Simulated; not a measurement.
## ScCuW2O8: ¹⁷O NMR of the central transition

Cell: a computed structure from the Materials Project (it need not be an observed phase), taken as it stands.

Space group C2/c (No. 15); a = 9.6487, b = 11.6651, c = 5.0855 Å, β = 91.01°.

```csv
site,Wyckoff,site symmetry,x,y,z
Sc,4e,2,0.5000,0.3311,0.2500
Cu,4e,2,0.5000,0.8327,0.2500
W,8f,1,0.2540,0.0848,0.2491
O9,8f,1,0.3775,0.3189,0.9044
O13,8f,1,0.8589,0.9433,0.4347
O17,8f,1,0.3777,0.1891,0.3887
O21,8f,1,0.6448,0.9480,0.0685
```

One atom of each set is listed; the run and its k-mesh use a cell of 24 atoms with edges of 7.57, 7.57, 5.09 Å.

The numbers come from a DFT calculation (PBE, plane waves and PAW, scalar-relativistic, 420 eV cutoff, Γ-centred 3×3×4 k-points, Fermi–Dirac smearing 0.02 eV).

¹⁷O has I = 5/2 and Q = -25.58 mb (Pyykkö 2018); at 23.5 T its Larmor frequency is ν₀ = 135.7 MHz. Only the quadrupole interaction is simulated: positions count from each site's isotropic chemical shift, and J coupling is left out, as are shift anisotropy and dipolar coupling, which fast spinning averages.

(1) What does the ¹⁷O spectrum (fast magic-angle spinning) show for each site?

## Answers

(1) 

```json
{"site": "O9", "first shell": "1 W at 1.86 Å, 1 Sc at 2.11 Å, 1 Cu at 2.27 Å", "C_Q (MHz)": "1.51", "η": "0.74", "P_Q (MHz)": "1.64", "δ_QIS (ppm)": "-0.874", "breadth (kHz)": "0.271"}
{"site": "O13", "first shell": "2 W at 1.99–2.18 Å, 1 Sc at 2.12 Å", "C_Q (MHz)": "2.23", "η": "0.36", "P_Q (MHz)": "2.27", "δ_QIS (ppm)": "-1.69", "breadth (kHz)": "0.528"}
{"site": "O17", "first shell": "1 W at 1.84 Å, 1 Sc at 2.16 Å, 1 Cu at 2.18 Å", "C_Q (MHz)": "1.14", "η": "0.82", "P_Q (MHz)": "1.26", "δ_QIS (ppm)": "-0.517", "breadth (kHz)": "0.159"}
{"site": "O21", "first shell": "2 W at 1.94–2.08 Å, 1 Cu at 2.16 Å; also 1 Cu at 3.32 Å", "C_Q (MHz)": "2.44", "η": "0.56", "P_Q (MHz)": "2.57", "δ_QIS (ppm)": "-2.15", "breadth (kHz)": "0.675"}
```

δ_QIS = −(ν_Q²/30ν₀²)[I(I+1) − 3/4](1 + η²/3) × 10⁶ ppm with ν_Q = 3|C_Q|/[2I(2I−1)]; it falls as 1/B₀² in ppm, and the breadth as 1/B₀ in kHz.

At O13 V_zz stands upright on the plane through its three neighbours (within 12°).

At this cell the PBE pressure is -6 GPa, so with PBE the cell would shrink if it were relaxed. The entry's cell may itself be off. The largest force is 0.9 eV/Å, so the atoms aren't at the calculated equilibrium and relaxing them would move these values. Without spin–orbit coupling the gradients at and beside W can be off by some per cent, at some sites by more.

Hardware: 1 thread of Intel Xeon Platinum 8259CL CPU @ 2.50GHz (Skylake/Cascade Lake) (x86_64; 44 cores open to the job, memory cap 2.5 GiB, no GPU), a shared host with a load of 0.6 a core. Wall time 76 s, CPU time 76 s, peak memory 1 GiB.
